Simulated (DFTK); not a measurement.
SiRu:

```xyz
2
Lattice="2.9161 0.0000 0.0000 0.0000 2.9161 0.0000 0.0000 0.0000 2.9161" Properties=species:S:1:pos:R:3 pbc="T T T"
Ru    0.0000    0.0000    0.0000
Si    1.4581    1.4581    1.4581
```

The cell comes from a database or a generator and needn't be the stable form of this composition.

| Item | Value |
| --- | --- |
| Program | DFTK 0.8.2 |
| Task | single point |
| Functional | PBEsol |
| Potentials or basis | dojo.nc.sr.pbesol.v0_4_1.standard.upf (PBEsol) |
| Cutoff | 1143 eV |
| k mesh | 9 × 9 × 9 |
| Occupations | fermi-dirac, width 0.05 eV |
| Spin | no spin polarisation |

On this cell: pressure -1.3 GPa; largest force zero by symmetry; band gap on the k mesh none (metal or under the smearing width).

The same run follows on a disturbed copy (atoms moved at random, drawn with an rms of 0.05 Å):

```
Ru Si
1.0
     2.91612    0.00000    0.00000
     0.00000    2.91612    0.00000
     0.00000    0.00000    2.91612
Ru Si
1 1
Direct
  0.99324 0.98727 0.99249
  0.49619 0.51272 0.50974
```

Question: What does the disturbed cell give?

Answer: The energy (extrapolated to zero smearing) moves by +10.1 meV/atom; pressure -0.5 GPa; largest force 0.448 eV/Å; band gap on the k mesh none (metal or under the smearing width).

Forces on the atoms (eV/Å):
```
Ru   0.043  0.368  0.251
Si  -0.043 -0.368 -0.251
```

Stress tensor (GPa, compression positive):
```
-0.47  0.17  0.11
 0.17 -0.64  0.98
 0.11  0.98 -0.54
```

Of two timed runs behind this (PBEsol single point; inputs of 2 atoms), the shorter needed 1.8 min of wall time and the longer 30 min, on one thread of Intel Xeon Platinum 8259CL (Skylake/Cascade Lake). Launch command: `julia --threads=1 run.jl`. The hosts were shared with other jobs, which can slow a run.
